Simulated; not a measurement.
Crystal: ScAs.

```
CELL_PARAMETERS angstrom
0.00000 2.73200 2.73200
2.73200 0.00000 2.73200
2.73200 2.73200 0.00000
ATOMIC_POSITIONS crystal
As 0.50000 0.50000 0.50000
Sc 0.00000 0.00000 0.00000
```

```yaml
Program: an electronic-structure code
Task: relaxation of cell and atoms
Functional: PBEsol
Potentials_or_basis: all-electron LAPW, scalar-relativistic
Basis_error_allowed: 0.001 eV/atom
k_mesh: 8 × 8 × 8
Occupations: fermi-dirac, width 0.05 eV
Spin: no spin polarisation
```

At the start: volume 20.39 Å³/atom.

Task: Where does the relaxation end?

Result: Over 5 steps the energy falls by 4.7 meV/atom and the volume is 19.81 Å³/atom (-2.8 %); space group Fm-3m (No. 225, to 0.05 Å).

The path:
```tsv
step	energy change (eV)	largest force (eV/Å)	volume (Å³)
1	0.0000	0.0000	40.78
2	-0.0045	0.0000	38.81
3	-0.0094	0.0000	39.65
4	-0.0094	0.0000	39.62
5	-0.0094	0.0000	39.62
```

Final structure:
```cif
data_structure
_symmetry_space_group_name_H-M 'P 1'
_symmetry_Int_Tables_number 1
_cell_length_a 3.8266
_cell_length_b 3.8266
_cell_length_c 3.8266
_cell_angle_alpha 60.000
_cell_angle_beta 60.000
_cell_angle_gamma 60.000
_cell_volume 39.62
loop_
_atom_site_label
_atom_site_type_symbol
_atom_site_fract_x
_atom_site_fract_y
_atom_site_fract_z
_atom_site_occupancy
As1 As 0.50000 0.50000 0.50000 1
Sc1 Sc 0.00000 0.00000 0.00000 1
```

Cost: the PBEsol cell relaxation behind this (2 atoms in its input) took 18 s of wall time on one thread of Arm Neoverse V2, with a peak memory of 0.29 GiB. Command: `dft run input.yaml --threads 1 --pin off --max-ram 3072MiB --backend cpu --events-out ev --progress --plain --runs-dir out`. The host was shared, so the time is rough. The program was a development build.
